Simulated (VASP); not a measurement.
# CSO (R3m) in VASP: a series of runs, part 2 of 2

VASP 6.6.1.

## Step 3: Band structure, HSE03

The input, POSCAR:

```
CSO
1.0
    3.2939890256      1.9017854506      2.0235195782
   -3.2939890256      1.9017854506      2.0235195782
    0.0000000000     -3.8035709013      2.0235195782
S O C
1 1 1
Direct
    0.5410040000      0.5410040000      0.5410040000
    0.9914930000      0.9914930000      0.9914930000
    0.7977030000      0.7977030000      0.7977030000
```

The input, INCAR.step1:

```
PREC = Accurate
ENCUT = 520
EDIFF = 1E-5
ISMEAR = 0
SIGMA = 0.02
LREAL = False
LASPH = True
NELM = 60
ALGO = Normal
ISIF = 2
LWAVE = True
LCHARG = False
NBANDS = 15
GGA = PE
KPAR = 4
```

The input, INCAR.step2:

```
PREC = Accurate
ENCUT = 520
EDIFF = 1E-6
ISMEAR = 0
SIGMA = 0.02
LREAL = False
LASPH = True
NELM = 60
ALGO = Normal
ISIF = 2
LWAVE = False
LCHARG = False
GGA = PE
LHFCALC = True
HFSCREEN = 0.3
PRECFOCK = Fast
NBANDS = 15
ISTART = 1
KPAR = 4
```

The input, KPOINTS:

```
Automatic mesh
0
Gamma
  4 4 4
```

The input, KPOINTS_OPT:

```
path GPZQGFP1Q1LZ
8
line-mode
reciprocal
 0.0000000000  0.0000000000  0.0000000000  G
 0.4276765184 -0.5723234816  0.4276765184  P

 0.4276765184 -0.5723234816  0.4276765184  P
 0.5000000000 -0.5000000000  0.5000000000  Z

 0.5000000000 -0.5000000000  0.5000000000  Z
 0.3553530368  0.3553530368  0.3553530368  Q

 0.3553530368  0.3553530368  0.3553530368  Q
 0.0000000000  0.0000000000  0.0000000000  G

 0.0000000000  0.0000000000  0.0000000000  G
 0.5000000000 -0.5000000000  0.0000000000  F

 0.5000000000 -0.5000000000  0.0000000000  F
 0.5723234816 -0.4276765184 -0.4276765184  P1

 0.5723234816 -0.4276765184 -0.4276765184  P1
 0.6446469632 -0.3553530368 -0.3553530368  Q1

 0.6446469632 -0.3553530368 -0.3553530368  Q1
 0.5000000000  0.0000000000  0.0000000000  L

 0.5000000000  0.0000000000  0.0000000000  L
 0.5000000000 -0.5000000000  0.5000000000  Z
```

Potentials or basis: VASP PAW PBE potentials, release 64 (S, O, C).

Run with:

```
cat potpaw_PBE.64/S/POTCAR potpaw_PBE.64/O/POTCAR potpaw_PBE.64/C/POTCAR > POTCAR
cp INCAR.step1 INCAR
mpirun -np 4 vasp_std > vasp.out
cp INCAR.step2 INCAR
mpirun -np 4 vasp_std > vasp.out
```

Hardware: 4 MPI ranks of AMD EPYC 9R45 (Zen 5), shared host.

The run converged. Its results:

```yaml
Free_energy: -23.6505 eV
Pressure: -1.8 GPa
Largest_force: 1.481 eV/Å
Band_gap_on_the_k_mesh: 6.01 eV, indirect (least direct gap 6.15 eV)
Band_gap_along_the_path: 5.95 eV, indirect (least direct gap 6.10 eV)
```

Forces on the atoms (eV/Å):
```
S    0.000  0.000  0.583
O    0.000  0.000 -1.481
C    0.000  0.000  0.899
```

Stress tensor (GPa, compression positive):
```
 0.15  0.00  0.00
 0.00  0.15  0.00
 0.00  0.00 -5.63
```

Levels at the corners of the path, in eV from the valence-band top:
| point | band 4 | band 5 | band 6 | band 7 | band 8 | band 9 | band 10 | band 11 | band 12 | band 13 |
| --- | --- | --- | --- | --- | --- | --- | --- | --- | --- | --- |
| Γ | -4.64 | -4.64 | -4.52 | -0.14 | -0.14 | 6.01 | 6.01 | 6.61 | 9.86 | 12.84 |
| P | -4.98 | -4.98 | -4.81 | -0.43 | -0.43 | 6.65 | 6.65 | 8.56 | 10.70 | 10.70 |
| P | -4.98 | -4.98 | -4.81 | -0.43 | -0.43 | 6.65 | 6.65 | 8.56 | 10.70 | 10.70 |
| Z | -4.98 | -4.98 | -4.97 | -0.52 | -0.52 | 6.86 | 6.86 | 8.83 | 10.61 | 10.61 |
| Z | -4.98 | -4.98 | -4.97 | -0.52 | -0.52 | 6.86 | 6.86 | 8.83 | 10.61 | 10.61 |
| Q | -4.97 | -4.97 | -4.62 | -0.25 | -0.25 | 6.33 | 6.33 | 8.26 | 10.81 | 10.81 |
| Q | -4.97 | -4.97 | -4.62 | -0.25 | -0.25 | 6.33 | 6.33 | 8.26 | 10.81 | 10.81 |
| Γ | -4.64 | -4.64 | -4.52 | -0.14 | -0.14 | 6.01 | 6.01 | 6.61 | 9.86 | 12.84 |
| Γ | -4.64 | -4.64 | -4.52 | -0.14 | -0.14 | 6.01 | 6.01 | 6.61 | 9.86 | 12.84 |
| F | -5.13 | -4.75 | -4.59 | -0.20 | -0.15 | 6.03 | 6.41 | 8.24 | 9.89 | 11.75 |
| F | -5.13 | -4.75 | -4.59 | -0.20 | -0.15 | 6.03 | 6.41 | 8.24 | 9.89 | 11.75 |
| P1 | -4.98 | -4.98 | -4.81 | -0.43 | -0.43 | 6.65 | 6.65 | 8.56 | 10.70 | 10.70 |
| P1 | -4.98 | -4.98 | -4.81 | -0.43 | -0.43 | 6.65 | 6.65 | 8.56 | 10.70 | 10.70 |
| Q1 | -4.97 | -4.97 | -4.62 | -0.25 | -0.25 | 6.33 | 6.33 | 8.26 | 10.81 | 10.81 |
| Q1 | -4.97 | -4.97 | -4.62 | -0.25 | -0.25 | 6.33 | 6.33 | 8.26 | 10.81 | 10.81 |
| L | -5.21 | -4.74 | -4.66 | -0.45 | 0.00 | 6.15 | 6.63 | 9.09 | 9.74 | 10.48 |
| L | -5.21 | -4.74 | -4.66 | -0.45 | 0.00 | 6.15 | 6.63 | 9.09 | 9.74 | 10.48 |
| Z | -4.98 | -4.98 | -4.97 | -0.52 | -0.52 | 6.86 | 6.86 | 8.83 | 10.61 | 10.61 |

Caveat: the standard files for N, O and F lose accuracy on very short bonds; the PAW data sets were made with another functional, which shifts forces and pressure a little.

## Step 4: Band structure, PBE0

POSCAR is that of step 3.

INCAR.step1 is that of step 3.

INCAR.step2, as its differences from that of step 3:

```diff
@@ -14,4 +14,5 @@
 LHFCALC = True
-HFSCREEN = 0.3
+AEXX = 0.25
 PRECFOCK = Fast
+HFRCUT = -1
 NBANDS = 15
```

KPOINTS is that of step 3.

KPOINTS_OPT is that of step 3.

Run with:

```
cat potpaw_PBE.64/S/POTCAR potpaw_PBE.64/O/POTCAR potpaw_PBE.64/C/POTCAR > POTCAR
cp INCAR.step1 INCAR
mpirun -np 4 vasp_std > vasp.out
cp INCAR.step2 INCAR
mpirun -np 4 vasp_std > vasp.out
```

Results (log left out):

* Free energy: -25.8674 eV
* Pressure: -1.9 GPa
* Largest force: 1.562 eV/Å
* Band gap on the k mesh: 7.04 eV, indirect (least direct gap 7.19 eV)
* Band gap along the path: 6.98 eV, indirect (least direct gap 7.13 eV)

Forces in eV/Å, atoms in the order of the input:
```
S    0.000  0.000  0.616
O    0.000  0.000 -1.562
C    0.000  0.000  0.946
```

Stress tensor (GPa, compression positive):
```
 0.14  0.00  0.00
 0.00  0.14  0.00
 0.00  0.00 -5.93
```

Levels at the corners of the path, in eV from the valence-band top:
```
point  band 6  band 7  band 8  band 9  band 10  band 11
    Γ   -4.55   -0.14   -0.14    7.04     7.04     7.61
    P   -4.85   -0.45   -0.45    7.70     7.70     9.62
    P   -4.85   -0.45   -0.45    7.70     7.70     9.62
    Z   -5.01   -0.54   -0.54    7.91     7.91     9.89
    Z   -5.01   -0.54   -0.54    7.91     7.91     9.89
    Q   -4.66   -0.26   -0.26    7.37     7.37     9.31
    Q   -4.66   -0.26   -0.26    7.37     7.37     9.31
    Γ   -4.55   -0.14   -0.14    7.04     7.04     7.61
    Γ   -4.55   -0.14   -0.14    7.04     7.04     7.61
    F   -4.63   -0.21   -0.16    7.06     7.45     9.28
    F   -4.63   -0.21   -0.16    7.06     7.45     9.28
   P1   -4.85   -0.45   -0.45    7.70     7.70     9.62
   P1   -4.85   -0.45   -0.45    7.70     7.70     9.62
   Q1   -4.66   -0.26   -0.26    7.37     7.37     9.31
   Q1   -4.66   -0.26   -0.26    7.37     7.37     9.31
    L   -4.72   -0.47    0.00    7.19     7.68    10.12
    L   -4.72   -0.47    0.00    7.19     7.68    10.12
    Z   -5.01   -0.54   -0.54    7.91     7.91     9.89
```

Caveat: the standard files for N, O and F lose accuracy on very short bonds; the PAW data sets were made with another functional, which shifts forces and pressure a little.

## Step 5: The runs side by side

```csv
level,screening parameter,exchange at q = 0,gap on the mesh (eV),pressure (GPa),largest force (eV/Å)
HSE06,0.2 1/A,-,6.29,-1.8,1.53
HSE03,-,-,6.01,-1.8,1.48
PBE0,-,truncated,7.04,-1.9,1.56
```

Alike in all rows: task band structure; potentials or basis VASP PAW PBE potentials, release 64 (S, O, C); no spin polarisation; cell as given; k mesh 4 × 4 × 4; cutoff (eV) 520; smearing gaussian 0.02 eV.

On the cell as given the gap runs from 5.95 eV (HSE03) to 6.98 eV (PBE0).

Caveats: the standard files for N, O and F lose accuracy on very short bonds; the PAW data sets were made with another functional, which shifts forces and pressure a little.

Total energies depend on the potentials used, so only differences within one code and one set of settings carry meaning.
